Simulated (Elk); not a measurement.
# LiBr in Elk: the effect of functional

LiBr:

```
Br Li
1.0
     0.00000    2.75065    2.75065
     2.75065    0.00000    2.75065
     2.75065    2.75065    0.00000
Br Li
1 1
Direct
  0.50000 0.50000 0.50000
  0.00000 0.00000 0.00000
```

Alike in all runs:

- Program: Elk 11.2.3 (patched build)
- Task: band structure
- Potentials or basis: APW+lo
- rgkmax: 8
- k mesh: 8 × 8 × 8
- Occupations: fermi-dirac, width 0.05 eV
- Spin: no spin polarisation

```csv
functional,gap on the mesh (eV)
PBEsol,?
LDA,4.65
TB-mBJ,6.71
```

Task: What does the run with functional PBEsol give?

Result: gap on the mesh 4.78 eV.

Caveats: this is a model potential without an energy functional, so only levels have meaning (some runs).

Cost: 3 timed runs behind this (inputs of 2 atoms) took 8.4 to 40 s of wall time each, on 4 threads of Arm Neoverse V1. The hosts were shared, so the times are rough.
